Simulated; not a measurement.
**TiO: band structure with PBEsol**

The system is TiO.

```xyz
10
Lattice="4.6601 -2.0669 0.0000 4.6601 2.0669 0.0000 -1.7566 0.0000 5.5780" Properties=species:S:1:pos:R:3 pbc="T T T"
Ti   -0.8783    0.0000    2.7890
Ti    2.8723    0.0000    0.9937
Ti    4.6912    0.0000    4.5843
Ti    2.1331    0.0000    3.7475
Ti    5.4305    0.0000    1.8305
O     1.0154    0.0000    1.9336
O     6.5481    0.0000    3.6444
O     0.1877    0.0000    4.6344
O     7.3758    0.0000    0.9436
O     4.6601    0.0000    0.0000
```

The cell is a database's computed one.

```json
{"Program": "unnamed code", "Task": "band structure", "Functional": "PBEsol", "Potentials or basis": "built-in PAW", "Cutoff": "420 eV (not typed: the program's choice for these potentials)", "k mesh": "7 × 7 × 5", "Occupations": "fermi-dirac, width 0.05 eV", "Spin": "no spin polarisation", "Path": "[[\"G\", \"Y\", \"F\", \"L\", \"I\"], [\"I1\", \"Z\", \"F1\"], [\"Y\", \"X1\"], [\"X\", \"G\", \"N\"], [\"M\", \"G\"]]", "Points for each segment of the path": "10"}
```

```yaml
Pressure: -5.3 GPa
Largest_force: 0.538 eV/Å
Band_gap_on_the_k_mesh: none (metal or under the smearing width)
```

Forces in eV/Å, atoms in the order of the input:
```
Ti   0.000  0.000  0.000
Ti  -0.299  0.000 -0.304
Ti   0.299  0.000  0.304
Ti  -0.526  0.000  0.112
Ti   0.526  0.000 -0.112
O   -0.114  0.000  0.028
O    0.114  0.000 -0.028
O   -0.017  0.000 -0.097
O    0.017  0.000  0.097
O    0.000  0.000  0.000
```

Stress tensor (GPa, compression positive):
```
-5.88  0.00  0.33
 0.00 -4.71  0.00
 0.33  0.00 -5.43
```

Levels at the corners of the path, in eV from the Fermi level:
```
point  band 42  band 43  band 44  band 45  band 46  band 47  band 48  band 49
    Γ    -2.02    -0.64    -0.57    -0.56     0.06     0.39     0.68     0.84
    Y    -2.02    -2.02    -1.06    -0.43     0.38     0.54     0.79     0.82
    F    -1.93    -1.17    -0.68    -0.34     0.15     0.40     0.51     0.85
    L    -1.56    -1.49    -0.96    -0.74    -0.38    -0.15     0.67     0.72
    I    -1.09    -0.66    -0.60     0.10     0.46     0.77     1.06     1.21
   I1    -1.09    -0.66    -0.60     0.10     0.46     0.77     1.06     1.21
    Z    -1.33    -0.66    -0.49    -0.47     0.12     0.25     0.34     0.83
   F1    -1.93    -1.17    -0.68    -0.34     0.15     0.40     0.51     0.85
    Y    -2.02    -2.02    -1.06    -0.43     0.38     0.54     0.79     0.82
   X1    -1.89    -1.49    -0.81    -0.40     0.47     0.62     0.68     1.07
    X    -1.89    -1.49    -0.81    -0.40     0.47     0.62     0.68     1.07
    Γ    -2.02    -0.64    -0.57    -0.56     0.06     0.39     0.68     0.84
    N    -1.09    -0.72    -0.62     0.16     0.74     1.00     1.15     1.19
    M    -1.01    -0.99    -0.54    -0.34     0.55     0.84     0.98     1.59
    Γ    -2.02    -0.64    -0.57    -0.56     0.06     0.39     0.68     0.84
```

Wall time 22 s on 4 threads of Arm Neoverse V2 (shared host), peak memory 0.74 GiB.

Caveat: the pressure holds a Pulay correction of +0.6 GPa for the finite cutoff; semilocal functionals often make such compounds metallic where correlation or magnetic order opens a gap, which also shifts bond lengths; the PAW data sets come from PBE, with cores solved anew for the run's functional, which leaves a small shift of forces and pressure.
